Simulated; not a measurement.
Runs of the program on GdSi2Rh2. The structure is tetragonal, space group I4/mmm (No. 139). Conventional cell: a = 4.054 Å, b = 4.054 Å, c = 10.013 Å, α = 90.00°, β = 90.00°, γ = 90.00°. Gd (site symmetry 4/mmm) has 8 Si at 3.12 Å and 8 Rh at 3.22 Å as nearest neighbours. Around Rh (site symmetry -4m2) lie 4 Si at 2.39 Å. Si (site symmetry 4mm) has 4 Rh at 2.39 Å and 1 Si at 2.47 Å as nearest neighbours. The cell is a database's computed one.

```csv
task,level,spin,cell,k mesh,cutoff (eV),points for each segment of the path,gap on the mesh (eV),pressure (GPa),moment (μB),largest force (eV/Å)
band structure,PBEsol,"non-collinear, ferromagnetic start, SOC",as given,7 × 7 × 7,420,14,none,-3.2,(a),0.07
band structure,RPBE,"collinear, ferromagnetic start",as given,9 × 9 × 9,420,14,none,5.3,7.12,(b)
band structure,r2SCAN,"non-collinear, ferromagnetic start, SOC",as given,7 × 7 × 7,500,14,none,-0.3,(c),0.09
relaxation of cell and atoms,PBEsol,"collinear, ferromagnetic start",relaxed,9 × 9 × 9,420,-,-,0.0,7.12,-
```

Alike in all rows: potentials or basis built-in PAW; smearing fermi-dirac 0.05 eV.

**Question.** Fill in the values left out.

**Answer.** (a) 7.07; (b) 0.25; (c) 7.27.

Caveats: without U or exact exchange the f levels are misplaced, which can shift volumes; the PAW data sets come from PBE, with cores solved anew for the run's functional, which leaves a small shift of forces and pressure; spin-orbit coupling is left out, which moves the levels of the heavy elements (some runs); the thresholds are loose for stress (some runs); the magnetic or orbital state may not be the lowest (some runs); the plane-wave basis is chosen anew once the cell has moved, so the energies of steps on either side of that aren't comparable (some runs).

A k mesh can miss the band edges, and rows without SOC leave out spin-orbit coupling on Gd, Rh.

A gap of «none» marks a metal or a gap under the smearing width.

Runs at the PBE level aren't shown here.

Wall-clock times with 5 atoms in the input: RPBE band structure, 37 s; PBEsol cell relaxation, 63 s; PBEsol band structure with spin-orbit coupling, 4.2 min; r2SCAN band structure with spin-orbit coupling, 5.1 min. They ran on 2 threads of Intel Xeon 6975P-C (Granite Rapids) or Intel Xeon Platinum 8259CL (Skylake/Cascade Lake). Launch command: `dft run input.yaml --threads 2 --pin off --max-ram 5632MiB --backend cpu --events-out ev --progress --plain --runs-dir out`. The times give a sense of scale, and aren't a controlled comparison. The hosts were shared, so the times are rough. The program was a development build.
